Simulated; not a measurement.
**AlP: O interstitial**

Level of theory: DFT PBE, scalar-relativistic, plane waves, PAW. Settings: 420 eV cutoff, 2×2×2 k-mesh, shifted by half a step, Gaussian smearing of 0.01 eV, collinear spin in charge -1 alone.

Host crystal, relaxed:

```yaml
crystal:
  lattice:
    - [0.00000, 2.75367, 2.75367]
    - [2.75367, 0.00000, 2.75367]
    - [2.75367, 2.75367, 0.00000]
  atoms:
    - { symbol: Al, position: [0.00000, 0.00000, 0.00000] }
    - { symbol: P, position: [0.75000, 0.75000, 0.75000] }
```

Supercell of 32 atoms, rows in host cell vectors: 1 -3 1; -3 1 1; 1 1 -3. Atoms relax at the host's cell, keeping the symmetry that the supercell leaves at the site. The cell is small, so energies carry finite-size errors of tenths of an eV. The host's Kohn–Sham gap is 1.63 eV. Atoms are taken from and returned to the elements' standard states. Charged cells are corrected for image charges with the computed static dielectric tensor (mean 10.4) and aligned with the host's potential at far atoms (alignment terms reach 0.53 eV; the program doubts the alignment in some charges, where it is up to 0.53 eV). No band-filling term is added, and the Fermi level counts from the host's valence band top.

Defect: O interstitial set at (0.250, 0.250, 0.250) of the host cell. Before relaxation its nearest neighbours are 4 Al at 2.38 Å, 6 P at 2.75 Å.

| charge | E_f at the valence band top (eV) | over the neutral state (eV) | moment (μB) | largest move (Å) | atoms near the site |
| --- | --- | --- | --- | --- | --- |
| 0 | 0.26 | 0.00 | 0.00 | 0.44 | 4 Al at 1.95 Å |
| -1 | 0.25 | -0.01 | 0.50 | 0.42 | 4 Al at 1.96 Å |
| -2 | 0.55 | 0.29 | 0.00 | 0.41 | 4 Al at 1.97 Å |

Among the charges computed the stable one is -1 at the valence band top, changing to -2 at 0.30 eV. In charge 0 the extra carrier would gain by moving to a band edge of the host, so it isn't bound in the gap. In charge 0, -1 the cell has partly filled bands: a level of the defect may be part filled, the carrier may sit in the host's bands, or levels may cross between the k points, so transitions that involve it are doubtful. Without the alignment that the program doubts, the level (0/-1) would lie at 0.15 eV, inside the gap, so these runs don't decide whether the defect changes charge there. Other sites of the defect weren't tried. Fractional moments come from partly filled bands of the small cell.

Time and hardware: 7 of the runs behind this needed 1.9 to 54 s of wall time each (median 23 s), on 1 to 4 threads of Arm Neoverse V1 (where recorded). Among them: PBE single point (32 atoms), 3.9 s on 4 threads; PBE relaxation (3 runs, 33 atoms), 23 to 54 s each on 4 threads. Launch command of the longest: `dft run input.yaml --threads 4 --pin off --max-ram 6144MiB --backend cpu --events-out ev --progress --plain --runs-dir out`. This isn't a like-for-like benchmark. Some machines were shared with other jobs. The program was a development build.
